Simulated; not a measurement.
Relaxing AlB$_{17}$P$_{18}$

Method: DFT PBE, scalar-relativistic, plane waves, PAW. (420 eV cutoff, 2×2×2 k-mesh, shifted by half a step, Gaussian smearing of 0.01 eV, collinear spin)

What was changed: Al on a B site (Wyckoff letter b), charge +1, atoms relaxed at the host's cell.

The starting moments were lost, and the run ended without a moment.

In a supercell of 36 atoms the defect feels its periodic images.

Command:

```bash
dft run input.yaml --threads 4 --pin off --max-ram 10240MiB --backend cpu --events-out ev --progress --plain --runs-dir out
```

Input:

```yaml
crystal:
  lattice:
    - [4.7996152818, -2.7710591749, 5.3056159552]
    - [-1.0e-10, 5.5421183499, 5.3056159552]
    - [-4.7996152817, -2.771059175, 5.3056159552]
  atoms:
    - { symbol: Al, position: [0.6095622255, 0.2800004778, 0.6120365738], spin: 0.2 }
    - { symbol: B, position: [0.2747082226, 0.6141043493, 0.6122838181] }
    - { symbol: B, position: [0.9471456401, 0.2784026656, 0.2755443592] }
    - { symbol: B, position: [0.2747013419, 0.2784036879, 0.947996138] }
    - { symbol: B, position: [0.6114523929, 0.6141084576, 0.275537955] }
    - { symbol: B, position: [0.9471570567, 0.9416574193, 0.6122834834] }
    - { symbol: B, position: [0.2770939821, 0.9440450826, 0.2779265711] }
    - { symbol: B, position: [0.945419077, 0.6123718713, 0.9462498611] }
    - { symbol: B, position: [0.61145241, 0.9416585266, 0.9479864468] }
    - { symbol: B, position: [0.214416203, 0.2205174615, 0.5543926272] }
    - { symbol: B, position: [0.8942855729, 0.5612320703, 0.5568636743] }
    - { symbol: B, position: [0.5535701203, 0.220516799, 0.2152343964] }
    - { symbol: B, position: [0.8942856618, 0.2229869347, 0.8951098487] }
    - { symbol: B, position: [0.2224843799, 0.554942858, 0.2233151129] }
    - { symbol: B, position: [0.5535683956, 0.8813620877, 0.5543959633] }
    - { symbol: B, position: [0.887994257, 0.8894322184, 0.2233132095] }
    - { symbol: B, position: [0.5560425295, 0.5612338428, 0.8951085303] }
    - { symbol: B, position: [0.2224872441, 0.8894352482, 0.8888224902] }
    - { symbol: P, position: [0.7500286536, 0.4165349677, 0.750054468], spin: 0.2 }
    - { symbol: P, position: [0.4017773398, 0.7333304509, 0.7375244842] }
    - { symbol: P, position: [0.0663807446, 0.4036428486, 0.4026037588] }
    - { symbol: P, position: [0.4017781757, 0.4036497433, 0.0672084816] }
    - { symbol: P, position: [0.736696541, 0.7333317772, 0.4026065333] }
    - { symbol: P, position: [0.0663872889, 0.0687247847, 0.7375235297] }
    - { symbol: P, position: [0.4020062278, 0.0689510925, 0.4028249767] }
    - { symbol: P, position: [0.0698521315, 0.7367999262, 0.0706784797] }
    - { symbol: P, position: [0.73669914, 0.0687244971, 0.0672058642] }
    - { symbol: P, position: [0.3159245985, 0.3536665504, 0.6916247138], spin: 0.2 }
    - { symbol: P, position: [0.0178533129, 0.6848019724, 0.6805260794] }
    - { symbol: P, position: [0.6839873154, 0.3542329151, 0.3161275367], spin: 0.2 }
    - { symbol: P, position: [0.017846102, 0.346647394, 0.0186887574] }
    - { symbol: P, position: [0.3471138702, 0.6797978295, 0.3479431281] }
    - { symbol: P, position: [0.6869157946, -0.0201796329, 0.6897328855], spin: 0.2 }
    - { symbol: P, position: [0.0128464497, 0.0140629786, 0.347943728] }
    - { symbol: P, position: [0.6796960308, 0.6848054565, 0.0186830303] }
    - { symbol: P, position: [0.3471126304, 0.0140627783, 0.0136802912] }
  host:
    lattice:
      - [3.1997435212, 0.0, 0.0]
      - [-1.5998717606, 2.7710591749, 0.0]
      - [0.0, 0.0, 5.3056159552]
    atoms:
      - { symbol: B, position: [0.6666666667, 0.3333333333, 0.5003791147] }
      - { symbol: B, position: [0.3333333333, 0.6666666667, 0.0003791147] }
      - { symbol: P, position: [0.6666666667, 0.3333333333, 0.8746208853] }
      - { symbol: P, position: [0.3333333333, 0.6666666667, 0.3746208853] }
total_charge: 1
basis:
  ecutwfc: 420
  xc_grid: 2
kpoints:
  mp_grid: { grid: [2, 2, 2], shift: [0.5, 0.5, 0.5] }
hamiltonian:
  xc: pbe
scf:
  occupations: { method: gaussian, width: 0.01 }
output:
  forces: true
  stress: false
  eigenvalues: true
  populations: true
  charged_corrections:
    defect_position: [0.61123748, 0.27790415, 0.61123748]
    epsilon: [[9.0331, 0.0, 0.0], [0.0, 9.0331, 0.0], [0.0, 0.0, 9.5572]]
  write_density: true
  write_potential: true
  elf: true
  volumetric_format: npy
magnetization:
  spin_polarized: true
relax:
  adjacent_minimum: "off"
  f_tol: 0.025
  max_steps: 45
```

F is the free energy.

Steps:

```json
{"step": "1", "F − F(1) (eV)": "0.0000", "largest force component (eV/Å)": "1.029"}
{"step": "2", "F − F(1) (eV)": "-0.0603", "largest force component (eV/Å)": "0.400"}
{"step": "3", "F − F(1) (eV)": "-0.0727", "largest force component (eV/Å)": "0.035"}
{"step": "4", "F − F(1) (eV)": "-0.0728", "largest force component (eV/Å)": "0.005"}
```

Relaxed structure:

```
CELL_PARAMETERS angstrom
4.79962 -2.77106 5.30562
0.00000 5.54212 5.30562
-4.79962 -2.77106 5.30562
ATOMIC_POSITIONS crystal
Al 0.61109 0.27814 0.61217
B 0.27580 0.61455 0.61231
B 0.94752 0.27826 0.27688
B 0.27579 0.27826 0.94860
B 0.61123 0.61455 0.27688
B 0.94752 0.94283 0.61231
B 0.27740 0.94444 0.27848
B 0.94574 0.61277 0.94682
B 0.61123 0.94283 0.94859
B 0.21425 0.22093 0.55498
B 0.89422 0.56126 0.55700
B 0.55390 0.22094 0.21533
B 0.89422 0.22296 0.89530
B 0.22247 0.55538 0.22355
B 0.55390 0.88128 0.55498
B 0.88834 0.88950 0.22355
B 0.55592 0.56126 0.89530
B 0.22247 0.88950 0.88942
P 0.75030 0.41734 0.75138
P 0.40133 0.73337 0.73789
P 0.06634 0.40385 0.40241
P 0.40133 0.40385 0.06742
P 0.73681 0.73337 0.40241
P 0.06634 0.06836 0.73789
P 0.40190 0.06893 0.40298
P 0.06977 0.73681 0.07085
P 0.73681 0.06836 0.06742
P 0.31170 0.35392 0.68797
P 0.01678 0.68382 0.68088
P 0.68689 0.35392 0.31278
P 0.01678 0.34684 0.01786
P 0.34656 0.67987 0.34764
P 0.68689 0.97874 0.68797
P 0.01283 0.01359 0.34764
P 0.67980 0.68382 0.01786
P 0.34656 0.01360 0.01391
```

The run converged. Time: 2.3 min on 4 threads of Arm Neoverse N1 (shared host), peak memory 1.3 GiB.